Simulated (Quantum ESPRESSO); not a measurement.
**ZrSeS under changes of volume**

One of the cells (25.311 Å³/atom); the others are scaled copies at fixed shape and fractional positions:

```xyz
3
Lattice="3.7500 0.0000 0.0000 -1.8750 3.2476 0.0000 0.0000 0.0000 6.2348" Properties=species:S:1:pos:R:3 pbc="T T T"
Zr    0.0000    0.0000    0.0780
Se    1.8750    1.0825    4.6972
S     0.0000    2.1651    1.4596
```

The cell comes from a database or a generator and needn't be the stable form of this composition.

* Program: Quantum ESPRESSO 7.5
* Functional: LDA
* Potentials or basis: GBRV 1.5 LDA
* Cutoff: 612 eV
* Density cutoff: 4898 eV
* k mesh: 8 × 8 × 5
* Occupations: fermi-dirac, width 0.05 eV
* Spin: no spin polarisation

| volume (Å³/atom) | energy over the lowest point (meV/atom) | pressure (GPa) | gap on the mesh (eV) | largest force (eV/Å) |
| --- | --- | --- | --- | --- |
| 23.792 | 0.00 | 0.8 | 0.53 | 0.482 |
| 24.298 | 0.55 | -1.1 | 0.56 | 0.223 |
| 24.804 | 6.84 | -2.9 | 0.59 | 0.111 |
| 25.311 | 18.27 | -4.4 | 0.61 | 0.328 |
| 25.817 | 34.30 | -5.8 | 0.63 | 0.529 |
| 26.323 | ? | ? | ? | ? |
| 26.829 | 78.36 | -8.1 | 0.67 | 0.889 |

Q: What does the run at 26.323 Å³/atom give?

A: Energy over the lowest point 54.48 meV/atom; pressure -7.0 GPa; gap on the mesh 0.65 eV; largest force 0.716 eV/Å.

Worked out: A Birch-Murnaghan fit of order 3 (a polynomial in V^(-2/3)) to the other rows has its minimum at 24.00 Å³/atom with B0 = V·E''(V) = 92 GPa and B' = 4.1 at fixed shape and positions, which overstates the stiffness. It gives 54.47 meV/atom at 26.323 Å³/atom, against the run's 54.48, and -dE/dV = -7.0 GPa, against -7.0. A straight line through the other rows of the gap, of slope 1.15 eV per unit of ln V, gives 0.65 eV, against the run's 0.65.

Energies are extrapolated to zero smearing.

Caveats: an odd mesh through Γ misses points on the zone boundary, where band edges often lie. Spin-orbit coupling on Se, Zr is left out.

Cost: 7 timed runs behind this (LDA single point; inputs of 3 atoms) needed 25 to 28 s of wall time each (median 26 s), on 2 MPI ranks of Arm Neoverse V2. Launch command: `OMP_NUM_THREADS=1 mpirun -n 2 pw.x -nk 2 -in pw.in > pw.out`. The hosts were shared, so the times are rough.
